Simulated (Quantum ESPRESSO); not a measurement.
# CrSBr under changes of volume

One of the cells (23.554 Å³/atom); the others are scaled copies at fixed shape and fractional positions:

```
Br Cr S
1.0
     3.54046    0.00000    0.00000
     0.00000    4.75547    0.00000
     0.00000    0.00000    8.39404
Br Cr S
2 2 2
Direct
  0.50000 0.50000 0.33404
  0.00000 0.00000 0.66596
  0.00000 0.50000 0.12126
  0.50000 0.00000 0.87874
  0.00000 0.00000 0.07050
  0.50000 0.50000 0.92950
```

The cell is a database's computed one.

- Program: Quantum ESPRESSO 7.5
- Functional: LDA
- Potentials or basis: GBRV 1.5 LDA
- Cutoff: 612 eV
- Density cutoff: 4898 eV
- k mesh: 4 × 3 × 2
- Occupations: fermi-dirac, width 0.05 eV
- Spin: collinear spin, ferromagnetic start
- Starting moments: [0.0, 0.0, 3.0, 3.0, 0.0, 0.0] μB

```csv
volume (Å³/atom),energy over the lowest point (meV/atom),pressure (GPa)
22.141,0.00,-1.1
22.612,5.33,-2.6
23.083,14.85,-3.9
23.554,?,?
24.026,44.64,-6.2
24.497,64.13,-7.1
24.968,86.19,-7.9
```

Q: What does the run at 23.554 Å³/atom give?

A: Energy over the lowest point 28.09 meV/atom; pressure -5.1 GPa.

Worked out: A Birch-Murnaghan fit of order 3 (a polynomial in V^(-2/3)) to the other rows has its minimum at 21.84 Å³/atom, just outside them, with B0 = V·E''(V) = 80 GPa and B' = 4.5 at fixed shape and positions, which overstates the stiffness. It gives 28.08 meV/atom at 23.554 Å³/atom, against the run's 28.09, and -dE/dV = -5.1 GPa, against -5.1.

Energies are extrapolated to zero smearing.

Caveats: all runs use coarse meshes; only a ferromagnetic start was run, and an antiferromagnetic order may lie lower in energy.

Cost: 7 timed runs behind this (LDA single point; inputs of 6 atoms) took 36 to 40 s of wall time each (median 37 s), on 2 MPI ranks of AMD EPYC 9R45 (Zen 5). Launch command: `OMP_NUM_THREADS=1 mpirun -n 2 pw.x -in pw.in > pw.out`. The hosts were shared with other jobs.
